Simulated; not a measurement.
The system is ZrTiN2.

```
CELL_PARAMETERS angstrom
3.15874 0.00000 0.00000
0.00000 3.15874 0.00000
0.00000 0.00000 4.45966
ATOMIC_POSITIONS crystal
Zr 0.00000 0.00000 0.00000
Ti 0.50000 0.50000 0.50000
N 0.50000 0.50000 0.00000
N 0.00000 0.00000 0.50000
```

The cell comes from a database or a generator and needn't be the stable form of this composition.

Base run:

- Program: an electronic-structure code
- Functional: PBEsol
- Potentials or basis: all-electron LAPW, non-relativistic
- Cutoff: 286 eV (chosen from the basis error)
- Basis error allowed: 0.002 eV/atom
- k mesh: 8 × 8 × 6
- Occupations: fermi-dirac, width 0.05 eV
- Spin: no spin polarisation

Its results: pressure -8.6 GPa.

Problem. The run is repeated on the same cell with these changes: potentials or basis from all-electron LAPW, non-relativistic to all-electron LAPW, inner shells corrected to Dirac's equation. What comes out?

Solution. Pressure -9.9 GPa.

Caveats: relativity is left out, which matters for the heavier elements (some runs).

Timing: two timed runs behind this (PBEsol band structure; inputs of 4 atoms) took 22 s of wall time each, on 2 threads of Arm Neoverse V1. The hosts were shared with other jobs. The program was a development build.
